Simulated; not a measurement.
**Magnetic states of CoC2S2N2**

```yaml
crystal:
  lattice:
    - [10.59590, -3.72504, 0.00000]
    - [5.29795, 1.86252, 0.00000]
    - [-1.68529, 0.00000, 5.93119]
  atoms:
    - { symbol: Co, position: [0.00000, 0.00000, 0.00000] }
    - { symbol: C, position: [0.38222, 0.76443, 0.21862] }
    - { symbol: C, position: [0.11779, 0.23557, 0.78138] }
    - { symbol: S, position: [0.30926, 0.61852, 0.26806] }
    - { symbol: S, position: [0.19074, 0.38148, 0.73194] }
    - { symbol: N, position: [0.43097, 0.86195, 0.17294] }
    - { symbol: N, position: [0.06903, 0.13805, 0.82706] }
    - { symbol: Co, position: [0.50000, 0.00000, 0.00000] }
    - { symbol: C, position: [0.88221, 0.76443, 0.21862] }
    - { symbol: C, position: [0.61779, 0.23557, 0.78138] }
    - { symbol: S, position: [0.80926, 0.61852, 0.26806] }
    - { symbol: S, position: [0.69074, 0.38148, 0.73194] }
    - { symbol: N, position: [0.93097, 0.86195, 0.17294] }
    - { symbol: N, position: [0.56903, 0.13805, 0.82706] }
```

Computed with plane-wave PAW DFT: PBE with U_eff = 3.3 eV on Co d (all-electron-ortho-atomic projectors), 420 eV cutoff, 3×6×4 Γ-centred mesh, fermi-dirac occupations of width 0.050 eV. The atoms are fixed and numbered as listed; spin is collinear, without spin-orbit coupling.

The cycle has several fixed points for this cell. Moments (μB):

```
state   Co1    Co8  other atoms together  size of the net moment a cell
    A  2.44   2.44                  0.27                           6.00
    B  2.43  -2.43                  0.00                           0.00
    C  0.00   0.00                  0.00                           0.00
```

Site moments are taken in small spheres that don't touch (radius about 0.4 of the atom's shortest bond), so those of the magnetic atoms read low, and they needn't add up to the net moment. State C was run without spin polarisation.

Q: Which state has the lowest energy at zero smearing, and how far up are the others?

A: State B (antiparallel, compensated) comes first by a margin too small to trust; A (parallel moments) lies 0.5 meV above it, C (without moments) lies 180 meV above it, all counted an atom of the cell. The two lowest differ by only 3.5 meV for each atom with a column above, which mesh or functional could overturn.

Q: What does magnetism gain here?

A: 180 meV an atom of the cell, or 1263 meV for each Co atom, against state C, which has none. A run without spin would miss this and give wrong energies and forces. That state isn't the paramagnet, which keeps its moments, so this is no ordering energy, and a U raises it further by its penalty on part-filled orbitals.

The cell is that of a Crystallography Open Database entry, unchanged but doubled along one cell vector so that moments can oppose.

Caveats: only orders that fit this cell and collinear spins were tried, so the true order may need a larger cell or canted moments; atoms and cell are not relaxed, and each state would relax in its own way; the U is a value in common use, not computed for this crystal; the k mesh is coarse, so differences of a few meV are uncertain where a state is a metal; one start a pattern, so a lower state of the same pattern may exist.
